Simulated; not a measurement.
Structure from Materials Project entry mp-24719 (possibly hypothetical), not relaxed further. The listed cell was then made from it by scaling, straining or moving an atom.

An input for NiH: DFT, LDA, all-electron PAW with datasets made for the crystal, scalar-relativistic.

Command: `dft run input.yaml --threads 1 --pin off --max-ram 2048MiB --backend cpu --events-out ev --progress --plain --runs-dir out` The run took 25 s on 1 thread of Arm Neoverse V1, on a shared host, peak memory 0.67 GiB.

```yaml
crystal:
  lattice:
    - [-0.0091933562, 1.8386712457, 1.8386712457]
    - [1.8386712457, -0.0091933562, 1.8386712457]
    - [1.8294778895, 1.8294778895, 0.0]
  atoms:
    - { symbol: Ni, position: [0.0, 0.0, 0.0] }
    - { symbol: H, position: [0.5, 0.5, 0.5] }
kpoints:
  mp_grid: { grid: [15, 15, 15] }
scf:
  occupations: { method: fermi_dirac, width: 0.05 }
hamiltonian:
  xc: lda
  pseudopotentials: { kind: all_electron, datasets: crystal }
output:
  forces: true
  stress: true
  eigenvalues: true
  efg: { contact_densities: true }
```

Set-up and iterations as logged by the program (the results part is left out, to be predicted):

```
hamiltonian.pseudopotentials.datasets: crystal makes datasets for this crystal and solves the spheres of its atoms anew in each pass: cutoff 380.0 eV, the density's 1520.0 eV; for an error of 0.50 meV an atom under PBE, 1.0 meV for the cell; an energy difference from a run of another recipe may be off by several times the error for the cell, under r2SCAN by more, where some 0.1 meV an atom stays at smaller errors; H in spheres of 0.651 Å, 1 of its electrons in bands; Ni in spheres of 1.185 Å, 10 of its electrons in bands, 8 on its site; only band paths and densities of states list, in semicore columns, the levels of the semicore shells that are solved separately: 3s of Ni, 3p of Ni
Engine: dft
Pseudopotentials: kind: all_electron
Pseudopotential: Ni, paw, valence charge 18, recommended cutoff 380 eV (normal), Koelling and Harmon's equation, gaussian nucleus
Pseudopotential: H, paw, valence charge 1, recommended cutoff 380 eV (normal), Koelling and Harmon's equation, gaussian nucleus
Functional definition: SPW92
  exchange = slater_x
  correlation = pw_c
Crystal: 2 atoms, lattice volume = 12.432 Å³
Basis set: ecut = 380 eV, 181 PW (Γ)
Bands: 10, of which v1, the nominal top of the filled ones, is band 6 counted from 1 (5 counted from 0)
Symmetry: 8 space group operations
Space group: Immm (ITA 71), of the structure as read, at distance tolerance 2.3e-5 Å
k-points: 512 of 3375
Non-local potential: Ni, projectors of the file, l = 0: 1, l = 1: 1, l = 2: 2
Non-local potential: H, projectors of the file, l = 0: 1, l = 1: 1
PAW form: soft (Blöchl's): semilocal exchange-correlation on the pseudo side does not see the compensation charge
PAW one-centre angular grid: Ni, 590 points (default); XC on its mesh's 1885 points in the sphere
PAW one-centre angular grid: H, 110 points (default); XC on its mesh's 2017 points in the sphere
Initial density: superposition of atomic densities (neutral atoms: chi_scale 0, normalization atom)
Initial wavefunctions: pseudopotential atomic-orbital guess
Functional: x = slater, c = lda
iter 1 solved again at ethr=4.09e-2 eV; its pass at ethr=1.00e-1 eV (dr2=4.49e0 eV) is discarded
SCF iter   1: F=—  HF=-41333.681293 eV  |F-HF|=—  |Δ(HF+E_count)|=         —  Δρ=2.14e-1  dr2=4.59e0  ethr=4.09e-2  ⟨swp⟩=2.0  Hψ=30113  notcnv=0
SCF iter   2: F=—  HF=-41334.043081 eV  |F-HF|=—  |Δ(HF+E_count)|=   3.62e-1  Δρ=2.09e-1  dr2=4.02e0  ethr=4.09e-2  ⟨swp⟩=3.0  Hψ=14747  notcnv=0  defer=1
iter 3 solved again at ethr=6.25e-4 eV; its pass at ethr=3.65e-2 eV (dr2=6.87e-2 eV) is discarded
SCF iter   3: F=—  HF=-41332.557967 eV  |F-HF|=—  |Δ(HF+E_count)|=    1.49e0  Δρ=2.54e-2  dr2=7.01e-2  ethr=6.25e-4  ⟨swp⟩=2.4  Hψ=21215  notcnv=0  defer=40
SCF iter   4: F=—  HF=-41332.528789 eV  |F-HF|=—  |Δ(HF+E_count)|=   2.92e-2  Δρ=5.55e-3  dr2=2.69e-3  ethr=6.25e-4  ⟨swp⟩=2.1  Hψ=10291  notcnv=0  defer=7
SCF iter   5: F=—  HF=-41332.529092 eV  |F-HF|=—  |Δ(HF+E_count)|=   3.04e-4  Δρ=1.54e-3  dr2=2.06e-4  ethr=2.45e-5  ⟨swp⟩=2.1  Hψ=11889  notcnv=0  defer=10
SCF iter   6: F=—  HF=-41332.529076 eV  |F-HF|=—  |Δ(HF+E_count)|=   1.62e-5  Δρ=5.00e-4  dr2=2.10e-5  ethr=1.88e-6  ⟨swp⟩=2.0  Hψ=11677  notcnv=0  defer=4
SCF iter   7: F=—  HF=-41332.529074 eV  |F-HF|=—  |Δ(HF+E_count)|=   2.43e-6  Δρ=5.41e-5  dr2=2.49e-7  ethr=1.91e-7  ⟨swp⟩=2.0  Hψ=8179  notcnv=0  defer=3
SCF iter   8: F=-41332.529074 eV  HF=-41332.529074 eV  |F-HF|=2.25e-9  |Δ(HF+E_count)|=   3.56e-8  Δρ=4.61e-6  dr2=2.24e-9  ethr=2.26e-9  ⟨swp⟩=3.0  Hψ=9699  notcnv=0  defer=3
```

Spin polarisation is left out, and whether a magnetic state lies lower isn't shown here.

Task: What pressure will this run report?

Result: -7.75 GPa (positive in compression).
